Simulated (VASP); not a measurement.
# MnAu: single point with PBEsol

The system is MnAu.

```xyz
2
Lattice="3.2078 0.0000 0.0000 0.0000 3.2078 0.0000 0.0000 0.0000 3.2078" Properties=species:S:1:pos:R:3 pbc="T T T"
Au   -0.0021   -0.0116   -0.0691
Mn    1.6053    1.6502    1.5995
```

The cell comes from a database or a generator and needn't be the stable form of this composition.

The cell isn't the ideal one: atoms moved at random, drawn with an rms of 0.05 Å.

```yaml
Program: VASP 6.6.1
Task: single point
Functional: PBEsol
Potentials_or_basis: VASP PAW PBE potentials, release 64 (Au, Mn_pv)
Cutoff: 520 eV
k_mesh: 8 × 8 × 8
Occupations: fermi-dirac, width 0.05 eV
Spin: collinear spin, ferromagnetic start
Starting_moments: "[0.0, 4.0] μB"
```

```json
{"Pressure": "-5.7 GPa", "Largest force": "0.334 eV/Å", "Band gap on the k mesh": "none (metal or under the smearing width)", "Net moment": "4.07 μB per cell", "Site moments": "Au +0.05; Mn +3.86 μB", "Valence electrons inside the program's atomic spheres": "Au 9.72; Mn 11.41"}
```

Forces on the atoms (eV/Å):
```
Au   0.014  0.223  0.249
Mn  -0.014 -0.223 -0.249
```

Stress tensor (GPa, compression positive):
```
-5.57  0.02  0.02
 0.02 -5.72  0.30
 0.02  0.30 -5.75
```

Levels at points of the mesh, in eV from the Fermi level:
Spin up:
```tsv
k point	band 12	band 13	band 14	band 15	band 16	band 17
(0.00, 0.00, 0.00)	-1.50	-1.50	-1.47	6.14	6.16	6.17
(0.50, 0.00, 0.00)	-2.64	-2.19	-2.15	-1.28	11.94	12.01
(0.00, 0.50, 0.00)	-2.65	-2.20	-2.14	-1.26	11.93	12.02
(0.00, 0.00, 0.50)	-2.66	-2.21	-2.14	-1.26	11.94	12.02
(0.50, 0.50, 0.00)	-1.27	-1.27	-0.95	-0.95	2.43	5.02
(0.00, 0.50, 0.50)	-1.26	-1.25	-0.96	-0.94	2.42	5.02
(0.50, 0.00, 0.50)	-1.27	-1.27	-0.95	-0.95	2.43	5.02
(0.50, 0.50, 0.50)	-1.88	-1.88	3.13	5.33	5.39	5.46
```
Spin down:
| k point | band 6 | band 7 | band 8 | band 9 | band 10 | band 11 | band 12 | band 13 | band 14 | band 15 |
| --- | --- | --- | --- | --- | --- | --- | --- | --- | --- | --- |
| (0.00, 0.00, 0.00) | -5.94 | -3.97 | -3.96 | -3.95 | 0.80 | 0.83 | 1.82 | 1.82 | 1.84 | 6.65 |
| (0.50, 0.00, 0.00) | -4.51 | -4.51 | -3.98 | -3.70 | -2.11 | 0.00 | 0.58 | 0.59 | 1.42 | 2.36 |
| (0.00, 0.50, 0.00) | -4.51 | -4.50 | -3.98 | -3.71 | -2.11 | 0.00 | 0.58 | 0.58 | 1.42 | 2.37 |
| (0.00, 0.00, 0.50) | -4.50 | -4.50 | -3.98 | -3.71 | -2.11 | 0.00 | 0.57 | 0.58 | 1.42 | 2.37 |
| (0.50, 0.50, 0.00) | -4.76 | -4.76 | -2.98 | -1.50 | -0.56 | -0.56 | 1.14 | 1.86 | 1.86 | 2.13 |
| (0.00, 0.50, 0.50) | -4.77 | -4.76 | -2.98 | -1.49 | -0.57 | -0.56 | 1.16 | 1.87 | 1.87 | 2.13 |
| (0.50, 0.00, 0.50) | -4.76 | -4.76 | -2.98 | -1.50 | -0.56 | -0.56 | 1.15 | 1.86 | 1.86 | 2.13 |
| (0.50, 0.50, 0.50) | -5.66 | -2.94 | -2.94 | -1.25 | -1.24 | -1.24 | 2.16 | 2.17 | 3.11 | 6.70 |

Wall time 99 s on 1 thread of Intel(R) Xeon(R) 6975P-C (Granite Rapids) (shared host), peak memory 0.38 GiB.

Caveat: the PAW data sets were made with another functional, which shifts forces and pressure a little. Spin-orbit coupling is left out, which matters for the levels of Au.
